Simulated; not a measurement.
## Computed properties of LuTe

```
CELL_PARAMETERS angstrom
0.00000 3.00691 3.00691
3.00691 0.00000 3.00691
3.00691 3.00691 0.00000
ATOMIC_POSITIONS crystal
Lu 0.00000 0.00000 0.00000
Te 0.50000 0.50000 0.50000
```

Atom numbers follow the list: Lu1, Te2.

The cell is the one relaxed in the Materials Project (mp-1254), not relaxed further here; entries there can be hypothetical.

Spin–orbit coupling is left out, though it moves levels of the heavy atoms by tenths of an eV or more.

Levels of theory: DFT, r2SCAN, all-electron LAPW, scalar-relativistic; DFT, r2SCAN, PAW with the program's default frozen-core files, scalar-relativistic.

For LAPW: a Γ-centred 12×12×12 k mesh, Fermi–Dirac smearing of 0.08 eV, basis error target 1 meV/atom, no spin polarisation. PAW takes a cutoff of 500 eV at this cell (files made with PBE, cores remade for this functional). The runs share mesh, smearing and spin set-up. Values come from LAPW unless marked.

| Item | Value |
| --- | --- |
| Löwdin charges (with 0.08 e of the cell spilling out of the atomic basis, so their sizes and signs hang on that basis) | Lu1 0.12, Te2 -0.04 e |
| Volume per atom | 27.19 Å³ |

Task: Density of states at the Fermi level (0.2 eV bin): what does the calculation give?

Result: 1.09 states/eV per cell.

Task: Band gap: what does the calculation give?

Result: none: with an odd electron count and no spin polarisation the bands can't all be full, a metal in this set-up (spin order or a larger cell could open a gap).

Task: Pressure at this cell: what does the calculation give?

Result: 0.22 GPa.

Task: Bader charges (from the PAW run): what does the calculation give?

Result: Lu1 +1.59, Te2 -1.59 e.

Of two timed runs behind this (inputs of 2 atoms), the shorter needed 46 s of wall time and the longer 51 s, on one thread of Arm Neoverse V1. Launch command: `dft run input.yaml --threads 1 --pin off --max-ram 2048MiB --backend cpu --events-out ev --progress --plain --runs-dir out`. The hosts were shared, so the times are rough. The program was a development build.
